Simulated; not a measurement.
A run of the program is set up as follows.

The input input.yaml:

```yaml
crystal:
  lattice:
    - [4.19, 0.0, 0.0]
    - [0.0, 4.19, 0.0]
    - [0.0, 0.0, 4.19]
  atoms:
    - { symbol: Sr, position: [0.0, 0.0, 0.0] }
    - { symbol: B, position: [0.5, 0.793, 0.5] }
    - { symbol: B, position: [0.5, 0.207, 0.5] }
    - { symbol: B, position: [0.793, 0.5, 0.5] }
    - { symbol: B, position: [0.207, 0.5, 0.5] }
    - { symbol: B, position: [0.5, 0.5, 0.793] }
    - { symbol: B, position: [0.5, 0.5, 0.207] }
hamiltonian:
  xc: pbesol
  pseudopotentials: { kind: paw }
kpoints:
  mp_grid: { grid: [6, 6, 6] }
scf:
  occupations: { method: fermi_dirac, width: 0.05 }
output:
  forces: true
  stress: true
  eigenvalues: true
  write_density: true
  write_potential: true
  elf: true
  volumetric_format: npy
relax:
  f_tol: 0.01
  max_steps: 40
  cell: { stress_tol: 0.05, p_target: 30.0 }
```

Potentials or basis: built-in PAW.

Launch:

```sh
$ dft run input.yaml --threads 4 --pin off --max-ram 11264MiB --backend cpu --events-out ev --progress --plain --runs-dir out
```

**Question.** What does it give for the relaxed cell?

**Answer.** a = 3.968 Å, b = 3.968 Å, c = 3.968 Å, α = 90.00°, β = 90.00°, γ = 90.00°.

**Question.** What does it give for the space group after relaxing (to 0.05 Å)?

**Answer.** Pm-3m (No. 221).

**Question.** What does it give for the band gap on the k mesh?

**Answer.** 0.01 eV, direct.

Forces in eV/Å, atoms in the order of the input:
```
Sr   0.000  0.000  0.000
B    0.000  0.003  0.000
B    0.000 -0.003  0.000
B    0.003  0.000  0.000
B   -0.003  0.000  0.000
B    0.000  0.000  0.003
B    0.000  0.000 -0.003
```

Caveat: the plane-wave basis is chosen anew once the cell has moved, so the energies of steps on either side of that aren't comparable; the PAW data sets come from PBE, with cores solved anew for the run's functional, which leaves a small shift of forces and pressure. PBEsol gaps usually lie below the measured ones, often by a third to a half.

Timing: the PBEsol cell relaxation behind this (7 atoms in its input) took 2.4 s of wall time on 4 threads of Intel Xeon 6975P-C (Granite Rapids), with a peak memory of 0.4 GiB. The host was shared, and the program was a development build.
